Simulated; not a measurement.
# ScCuO2: starts and ends of a spin-polarised SCF

Aim: see which self-consistent states ScCuO2 reaches from different starts at one fixed geometry, and which of them is lowest. System: ScCuO2, the measured crystal structure (space group P6_3/mmc); the cell holds 8 atoms. Source: COD entry 4000167.

The COD cell was measured well above room temperature, so it is larger than a cold one.

Method: DFT PBE+U, PAW, plane waves, scalar-relativistic; U − J = 5.1 eV on Cu d.

## 1. The starting structure

Symmetry: P6_3/mmc, No. 194, hexagonal system. Conventional cell: a = 3.242 Å, b = 3.242 Å, c = 11.431 Å, α = 90.00°, β = 90.00°, γ = 120.00°. Around Cu (site symmetry -6m2) lie 2 O at 1.83 Å. Sc (site symmetry -3m) has 6 O at 2.14 Å as nearest neighbours. O (site symmetry 3m) has 1 Cu at 1.83 Å and 3 Sc at 2.14 Å as nearest neighbours.

As a file:

```cif
data_structure
_symmetry_space_group_name_H-M 'P 1'
_symmetry_Int_Tables_number 1
_cell_length_a 3.2422
_cell_length_b 3.2422
_cell_length_c 11.4310
_cell_angle_alpha 90.000
_cell_angle_beta 90.000
_cell_angle_gamma 120.000
_cell_volume 104.06
loop_
_atom_site_label
_atom_site_type_symbol
_atom_site_fract_x
_atom_site_fract_y
_atom_site_fract_z
_atom_site_occupancy
Cu1 Cu 0.33333 0.66667 0.25000 1
Cu2 Cu 0.66667 0.33333 0.75000 1
Sc1 Sc 0.00000 0.00000 0.00000 1
Sc2 Sc 0.00000 0.00000 0.50000 1
O1 O 0.33333 0.66667 0.08994 1
O2 O 0.66667 0.33333 0.58994 1
O3 O 0.33333 0.66667 0.41006 1
O4 O 0.66667 0.33333 0.91006 1
```

In tables a label like O8 counts atoms in the order of input.yaml; a structure file may count by element.

Planned first: parallel moments, plain SCF; opposed moments +-, plain SCF; no spin polarisation; spin on, no moments given (the program may seed its own), plain SCF. What is tried next depends on their ends.

“Plain SCF” means no search for lower states. Ends within 0.2 meV/atom and 0.1 μB count as one state.

Moments by site are taken inside atomic spheres; the rest lies between them.

## 2. Parallel moments, plain SCF

The input, input.yaml:

```yaml
crystal:
  lattice:
    - [3.24220105, 0.0, 0.0]
    - [-1.62110053, 2.80782848, 0.0]
    - [0.0, 0.0, 11.431]
  atoms:
    - { symbol: Cu, position: [0.33333333, 0.66666667, 0.25], spin: 1.0 }
    - { symbol: Cu, position: [0.66666667, 0.33333333, 0.75], spin: 1.0 }
    - { symbol: Sc, position: [0.0, 0.0, 0.0] }
    - { symbol: Sc, position: [0.0, 0.0, 0.5] }
    - { symbol: O, position: [0.33333333, 0.66666667, 0.08994] }
    - { symbol: O, position: [0.66666667, 0.33333333, 0.58994] }
    - { symbol: O, position: [0.33333333, 0.66666667, 0.41006] }
    - { symbol: O, position: [0.66666667, 0.33333333, 0.91006] }
magnetization:
  spin_polarized: true
hamiltonian:
  xc: pbe
  pseudopotentials: { kind: paw }
  hubbard: { sites: [{ species: Cu, l: d, u_eff: 5.1 }] }
basis:
  ecutwfc: 420
kpoints:
  mp_grid: { grid: [7, 7, 2] }
scf:
  occupations: { method: fermi_dirac, width: 0.03 }
  lower_state_search: "off"
output:
  forces: true
  stress: true
```

The run is started by

```bash
dft run input.yaml --threads 2 --pin off --max-ram 5120MiB --backend cpu --events-out ev --progress --plain --runs-dir out
```

Standard output, cut to the lines that bear on the results:

```text
Cu: projections on atomic orbitals take those of the free atom [Ne] 3s2 3p6 3d10 4s1, of charge +0.00 (hamiltonian.pseudopotentials.projection_atoms); the dataset's partial waves leave at most 2.0e-6 of an orbital's norm unspanned inside its sphere
Sc: projections on atomic orbitals take those of the free atom [Ne] 3s2 3p6 3d1 4s2, of charge +0.00 (hamiltonian.pseudopotentials.projection_atoms); the dataset's partial waves leave at most 3.7e-7 of an orbital's norm unspanned inside its sphere
O: projections on atomic orbitals take those of the free atom [He] 2s2 2p4, of charge +0.00 (hamiltonian.pseudopotentials.projection_atoms); the dataset's partial waves leave at most 1.9e-8 of an orbital's norm unspanned inside its sphere
[...]
Pseudopotentials: kind: paw
Pseudopotential: Cu, paw, valence charge 19, recommended cutoff 420 eV (normal), Cu.paw
Pseudopotential: Sc, paw, valence charge 11, recommended cutoff 420 eV (normal), Sc.paw
Pseudopotential: O, paw, valence charge 6, recommended cutoff 420 eV (normal), O.paw
Functional definition: PBE
[...]
Crystal: 8 atoms, lattice volume = 104.063 Å³
Basis set: ecut = 420 eV, 2079 PW (Γ), exchange–correlation on 48×48×160 points (8 copies of the dense FFT grid, shifted against one another)
Bands: 52, of which v1, the nominal top of the filled ones, is band 42 counted from 1 (41 counted from 0)
Symmetry: 24 space group operations
Space group: P63/mmc (ITA 194), of the structure as read, at distance tolerance 4.7e-5 Å
[...]
spin-set hold released at iteration 8 (site moments contracting): the magnetisation degrees of freedom join the quasi-Newton model from the next iteration; the mixer history was flushed
[...]
SCF iter  17: F=-19799.406578 eV  HF=-19799.406578 eV  |F-HF|=1.09e-11  |Δ(HF+E_count)|=   1.40e-9  Δρ=1.29e-7 (↑1.03e-7 ↓1.29e-7)  dr2=6.06e-11  dr2_m=4.67e-12  M=0.000 μB ∫|m|=0.000 μB  ethr=1.62e-12  ⟨swp⟩=1.0  Hψ=4378  notcnv=0
WARN: the starting moments were not kept: the SCF closed with an absolute magnetisation of 2.5e-6 μB, where they sum to 2 μB in size (2 sites). That is at most 0.1 of that sum. Measured as dr2_m measures the in/out step, that magnetisation stands 9.4e-13 eV from none, at or under the [...]
SCF converged after 17 iterations
Magnetization: 0.0000 μB (42.0000 up, 42.0000 down)
Absolute magnetization: 0.0000 μB (∫|ρ↑−ρ↓|, with the PAW one-centre terms)
Spin contamination: 0.0000 ħ² per cell (⟨S²⟩ above its minimum at these occupations)
[...]
Free energy (F): -19799.406578 eV
[...]
E sigma→0 (E₀):  -19799.406578 eV
Fermi energy:    9.962778 eV
[...]
--- Forces (eV/Å), atoms counted from 1 ---
  atom   1  Cu     0.00000000    -0.00000000     0.00000000
  atom   2  Cu     0.00000000     0.00000000     0.00000000
  atom   3  Sc     0.00000000    -0.00000000    -0.00000000
  atom   4  Sc     0.00000000    -0.00000000     0.00000000
  atom   5  O     -0.00000000    -0.00000000    -0.67406591
  atom   6  O      0.00000000     0.00000000    -0.67406591
  atom   7  O     -0.00000000    -0.00000000     0.67406591
  atom   8  O      0.00000000     0.00000000     0.67406591
[...]
--- Stress (GPa, compression-positive) ---
       -0.630915       0.000000       0.000000
        0.000000      -0.630915       0.000000
        0.000000       0.000000       5.656594
  P = ⅓ Tr σ = 1.4649 GPa (14.649 kbar)
Occupation matrices written to <dir>
```

Run time: 9 s. Hardware: 2 threads of Arm Neoverse V2, shared host; peak memory 0.54 GiB.

The state reached is non-magnetic, a gap of 3.20 eV on the k-mesh.

## 3. Opposed moments +-, plain SCF

input.yaml: that of step 2 with these lines changed.

```diff
@@ -7,3 +7,3 @@
     - { symbol: Cu, position: [0.33333333, 0.66666667, 0.25], spin: 1.0 }
-    - { symbol: Cu, position: [0.66666667, 0.33333333, 0.75], spin: 1.0 }
+    - { symbol: Cu, position: [0.66666667, 0.33333333, 0.75], spin: -1.0 }
     - { symbol: Sc, position: [0.0, 0.0, 0.0] }
```

The run is started by

```bash
dft run input.yaml --threads 2 --pin off --max-ram 5120MiB --backend cpu --events-out ev --progress --plain --runs-dir out
```

Standard output, cut to the lines that bear on the results:

```text
[... 16 lines as in an earlier run ...]
Symmetry: 12 space group operations
Space group: P-6m2 (ITA 187), of the structure as read, at distance tolerance 4.7e-5 Å
Magnetic group: BNS 194.267 (UNI 1497), of the structure as read, at distance tolerance 4.7e-5 Å
k-points: 16 of 98 (time reversal used)
[... 8 lines as in an earlier run ...]
Starting moments: Σ|m| = 2 μB on 2 of 8 sites
Starting magnetic order: antiferromagnet; an inversion exchanges its spin sublattices: spin-degenerate at every k-point
[... 3 lines as in an earlier run ...]
SCF iter   1: F=—  HF=-19798.888131 eV  |F-HF|=—  |Δ(HF+E_count)|=         —  Δρ=6.89e-2 (↑6.89e-2 ↓6.89e-2)  dr2=2.43e0  dr2_m=3.75e0  M=0.000 μB ∫|m|=0.272 μB  β_m=0.30  ethr=2.87e-3  ⟨swp⟩=1.0  Hψ=6940  notcnv=0
[...]
[... 1 line as in an earlier run ...]
[...]
spin-set hold released at iteration 8 (site moments contracting): the magnetisation degrees of freedom join the quasi-Newton model from the next iteration; the mixer history was flushed
[...]
SCF iter  17: F=-19799.406578 eV  HF=-19799.406578 eV  |F-HF|=7.68e-10  |Δ(HF+E_count)|=   1.60e-9  Δρ=4.94e-7 (↑4.83e-7 ↓4.94e-7)  dr2=5.92e-10  dr2_m=5.66e-12  M=0.000 μB ∫|m|=0.000 μB  ethr=1.63e-12  ⟨swp⟩=1.0  Hψ=4727  notcnv=0
WARN: the starting moments were not kept: the SCF closed with an absolute magnetisation of 2.4e-6 μB, where they sum to 2 μB in size (2 sites). That is at most 0.1 of that sum. Measured as dr2_m measures the in/out step, that magnetisation stands 1.0e-12 eV from none, at or under the [...]
SCF converged after 17 iterations
Magnetization: 0.0000 μB (42.0000 up, 42.0000 down)
Absolute magnetization: 0.0000 μB (∫|ρ↑−ρ↓|, with the PAW one-centre terms)
Spin contamination: 0.0000 ħ² per cell (⟨S²⟩ above its minimum at these occupations)
[...]
Free energy (F): -19799.406578 eV
[...]
E sigma→0 (E₀):  -19799.406578 eV
Fermi energy:    9.962779 eV
[... 32 lines left out: energy terms, forces, stress ...]
Occupation matrices written to <dir>
```

It took 14 s on 2 threads of Arm Neoverse V2, shared host; peak memory 0.5 GiB.

Nothing new: the 17 iterations lead to the state found in step 2 (non-magnetic).

## 4. No spin polarisation

input.yaml: that of step 3 with these lines changed.

```diff
@@ -6,4 +6,4 @@
   atoms:
-    - { symbol: Cu, position: [0.33333333, 0.66666667, 0.25], spin: 1.0 }
-    - { symbol: Cu, position: [0.66666667, 0.33333333, 0.75], spin: -1.0 }
+    - { symbol: Cu, position: [0.33333333, 0.66666667, 0.25] }
+    - { symbol: Cu, position: [0.66666667, 0.33333333, 0.75] }
     - { symbol: Sc, position: [0.0, 0.0, 0.0] }
@@ -14,4 +14,2 @@
     - { symbol: O, position: [0.66666667, 0.33333333, 0.91006] }
-magnetization:
-  spin_polarized: true
 hamiltonian:
@@ -30 +28,5 @@
   stress: true
+  write_density: true
+  write_potential: true
+  elf: true
+  volumetric_format: npy
```

The run is started by

```bash
dft run input.yaml --threads 2 --pin off --max-ram 5120MiB --backend cpu --events-out ev --progress --plain --runs-dir out
```

Standard output, cut to the lines that bear on the results:

```text
[... 15 lines as in an earlier run ...]
Bands: 51, of which v1, the nominal top of the filled ones, is band 42 counted from 1 (41 counted from 0)
[... 10 lines as in an earlier run ...]
[...]
[... 2 lines as in an earlier run ...]
SCF iter   1: F=—  HF=-19799.554439 eV  |F-HF|=—  |Δ(HF+E_count)|=         —  Δρ=5.77e-2  dr2=2.70e0  ethr=3.10e-3  ⟨swp⟩=5.6  Hψ=2455  notcnv=0
[...]
SCF iter  10: F=-19799.406578 eV  HF=-19799.406578 eV  |F-HF|=1.35e-8  |Δ(HF+E_count)|=   3.65e-7  Δρ=3.87e-6  dr2=2.10e-8  ethr=1.19e-10  ⟨swp⟩=13.2  Hψ=5280  notcnv=0
[...]
SCF converged after 10 iterations
Free energy (F): -19799.406578 eV
[...]
E sigma→0 (E₀):  -19799.406578 eV
Fermi energy:    9.962795 eV
[... 37 lines left out: energy terms, forces, stress, bands ...]
Occupation matrices written to <dir>
```

It took 4.2 s on 2 threads of Arm Neoverse V2, shared host; peak memory 0.48 GiB.

This is the state of step 2 again (non-magnetic), after 10 iterations.

## 5. Spin on, no moments given (the program may seed its own), plain SCF

input.yaml: that of step 4 with these lines changed.

```diff
@@ -28,5 +28,3 @@
   stress: true
-  write_density: true
-  write_potential: true
-  elf: true
-  volumetric_format: npy
+magnetization:
+  spin_polarized: true
```

The run is started by

```bash
dft run input.yaml --threads 2 --pin off --max-ram 5120MiB --backend cpu --events-out ev --progress --plain --runs-dir out
```

Standard output, cut to the lines that bear on the results:

```text
[... 3 lines as in an earlier run ...]
band count auto-derived: 52 (N_el = 84.0; filled up to band 42; 51 by the electrons, moments and atoms)
[... 26 lines as in an earlier run ...]
[...]
SCF iter   1: F=—  HF=-19799.488773 eV  |F-HF|=—  |Δ(HF+E_count)|=         —  Δρ=2.93e-2 (↑2.93e-2 ↓2.93e-2)  dr2=2.57e0  dr2_m=0.00e0  M=0.000 μB ∫|m|=0.000 μB  β_m=0.30  ethr=3.04e-3  ⟨swp⟩=1.0  Hψ=3453  notcnv=0
[...]
[... 1 line as in an earlier run ...]
[...]
SCF iter  13: F=-19799.406578 eV  HF=-19799.406578 eV  |F-HF|=8.07e-9  |Δ(HF+E_count)|=   2.16e-7  Δρ=1.71e-6 (↑1.71e-6 ↓1.71e-6)  dr2=1.20e-8  dr2_m=0.00e0  M=0.000 μB ∫|m|=0.000 μB  ethr=1.19e-10  ⟨swp⟩=3.9  Hψ=2383  notcnv=0
[...]
SCF converged after 13 iterations
Magnetization: 0.0000 μB (42.0000 up, 42.0000 down)
Absolute magnetization: 0.0000 μB (∫|ρ↑−ρ↓|)
Spin contamination: 0.0000 ħ² per cell (⟨S²⟩ above its minimum at these occupations)
Per-site moments (μB) at R_I (Å): [(0.0, 0.7547289172499999), (0.0, 0.7547289172499998), (0.0, 0.8809510947797089), (0.0, 0.8809510947797089), (0.0, 0.7547289172499999), (0.0, 0.7547289172500001), (0.0, 0.7547289172499999), (0.0, 0.7547289172499998)]
Free energy (F): -19799.406578 eV
[...]
E sigma→0 (E₀):  -19799.406578 eV
Fermi energy:    9.962795 eV
[... 32 lines left out: energy terms, forces, stress ...]
Occupation matrices written to <dir>
```

It took 4.7 s on 2 threads of Arm Neoverse V2, shared host; peak memory 0.54 GiB.

Nothing new: the 13 iterations lead to the state found in step 2 (non-magnetic).

## 6. Parallel moments scaled by 1.5, plain SCF

input.yaml: that of step 5 with these lines changed.

```diff
@@ -6,4 +6,4 @@
   atoms:
-    - { symbol: Cu, position: [0.33333333, 0.66666667, 0.25] }
-    - { symbol: Cu, position: [0.66666667, 0.33333333, 0.75] }
+    - { symbol: Cu, position: [0.33333333, 0.66666667, 0.25], spin: 1.5 }
+    - { symbol: Cu, position: [0.66666667, 0.33333333, 0.75], spin: 1.5 }
     - { symbol: Sc, position: [0.0, 0.0, 0.0] }
@@ -14,2 +14,4 @@
     - { symbol: O, position: [0.66666667, 0.33333333, 0.91006] }
+magnetization:
+  spin_polarized: true
 hamiltonian:
@@ -28,3 +30,5 @@
   stress: true
-magnetization:
-  spin_polarized: true
+  write_density: true
+  write_potential: true
+  elf: true
+  volumetric_format: npy
```

The run is started by

```bash
dft run input.yaml --threads 2 --pin off --max-ram 5120MiB --backend cpu --events-out ev --progress --plain --runs-dir out
```

Standard output, cut to the lines that bear on the results:

```text
[... 15 lines as in an earlier run ...]
Bands: 53, of which v1, the nominal top of the filled ones, is band 42 counted from 1 (41 counted from 0)
[... 12 lines as in an earlier run ...]
Starting moments: Σ|m| = 3 μB on 2 of 8 sites
[... 2 lines as in an earlier run ...]
[...]
SCF iter   1: F=—  HF=-19798.074118 eV  |F-HF|=—  |Δ(HF+E_count)|=         —  Δρ=1.13e-1 (↑8.05e-2 ↓1.13e-1)  dr2=2.32e0  dr2_m=8.40e0  M=0.000 μB ∫|m|=0.462 μB  β_m=0.30  ethr=2.75e-3  ⟨swp⟩=1.0  Hψ=7163  notcnv=0
[...]
[... 1 line as in an earlier run ...]
[...]
spin-set hold released at iteration 8 (site moments contracting): the magnetisation degrees of freedom join the quasi-Newton model from the next iteration; the mixer history was flushed
[...]
SCF iter  17: F=-19799.406578 eV  HF=-19799.406578 eV  |F-HF|=3.27e-11  |Δ(HF+E_count)|=  9.82e-10  Δρ=2.01e-7 (↑1.45e-7 ↓2.01e-7)  dr2=8.36e-11  dr2_m=7.21e-12  M=0.000 μB ∫|m|=0.000 μB  ethr=1.32e-12  ⟨swp⟩=4.0  Hψ=7487  notcnv=0
WARN: the starting moments were not kept: the SCF closed with an absolute magnetisation of 3.1e-6 μB, where they sum to 3 μB in size (2 sites). That is at most 0.1 of that sum. Measured as dr2_m measures the in/out step, that magnetisation stands 1.4e-12 eV from none, at or under the [...]
SCF converged after 17 iterations
Magnetization: 0.0000 μB (42.0000 up, 42.0000 down)
Absolute magnetization: 0.0000 μB (∫|ρ↑−ρ↓|, with the PAW one-centre terms)
Spin contamination: 0.0000 ħ² per cell (⟨S²⟩ above its minimum at these occupations)
[...]
Free energy (F): -19799.406578 eV
[...]
E sigma→0 (E₀):  -19799.406578 eV
Fermi energy:    9.962780 eV
[... 37 lines left out: energy terms, forces, stress, bands ...]
Occupation matrices written to <dir>
```

It took 12 s on 2 threads of Arm Neoverse V2, shared host; peak memory 0.55 GiB.

This is the state of step 2 again (non-magnetic), after 17 iterations.

## 7. All ends together

```
step  iterations  state  moments of Cu1 Cu2 (μB)  total (μB)  gap (eV)  pressure (GPa)  above lowest (meV/atom)
   2          17      1                0.00 0.00        0.00      3.20             1.5                      0.0
   3          17      1                0.00 0.00        0.00      3.20             1.5                      0.0
   4          10      1                0.00 0.00        0.00      3.20             1.5                      0.0
   5          13      1                0.00 0.00        0.00      3.20             1.5                      0.0
   6          17      1                0.00 0.00        0.00      3.20             1.5                      0.0
```

States are numbered from the lowest. Starts by step: 2 parallel moments, plain SCF; 3 opposed moments +-, plain SCF; 4 no spin polarisation; 5 spin on, no moments given (the program may seed its own), plain SCF; 6 parallel moments scaled by 1.5, plain SCF.

The 5 runs of this session took 44 s in all, from 4.2 s to 14 s each.

Decimal logarithm of the largest residual (eV) by iteration, counted through all cycles of a run:

| iteration | step 2 | step 3 | step 4 | step 5 | step 6 |
| --- | --- | --- | --- | --- | --- |
| 1 | 0.6 | 0.6 | 0.4 | 0.4 | 0.9 |
| 2 | 0.3 | 0.3 | 0.0 | -0.1 | 0.6 |
| 3 | 0.0 | 0.0 | -0.5 | -0.1 | 0.4 |
| 4 | -0.3 | -0.3 | -1.2 | -0.4 | 0.1 |
| 5 | -0.5 | -0.5 | -1.8 | -0.6 | -0.2 |
| 7 | -1.1 | -1.1 | -3.4 | -2.9 | -0.7 |
| 8 | -1.3 | -1.3 | -5.1 | -2.7 | -1.0 |
| 10 | -2.9 | -2.8 | -7.7 | -3.8 | -4.1 |
| 11 | -4.2 | -4.2 | - | -5.6 | -4.7 |
| 13 | -5.9 | -5.9 | - | -7.9 | -6.7 |
| 14 | -6.7 | -6.5 | - | - | -6.8 |
| 16 | -8.9 | -8.9 | - | - | -9.0 |
| 17 | -10.2 | -9.2 | - | - | -10.1 |

## 8. Results

```
         quantity                    value
  distinct states  1 from 5 converged runs
     lowest state             non-magnetic
     total moment         0.00 μB per cell
gap on the k-mesh                  3.20 eV
         pressure                  1.5 GPa
    largest force               0.674 eV/Å
```

In words: The 5 converged runs end in 1 distinct state. Spin polarisation gains nothing here: every starting moment dies out. The search isn't exhaustive: larger magnetic cells and non-collinear orders weren't tried.
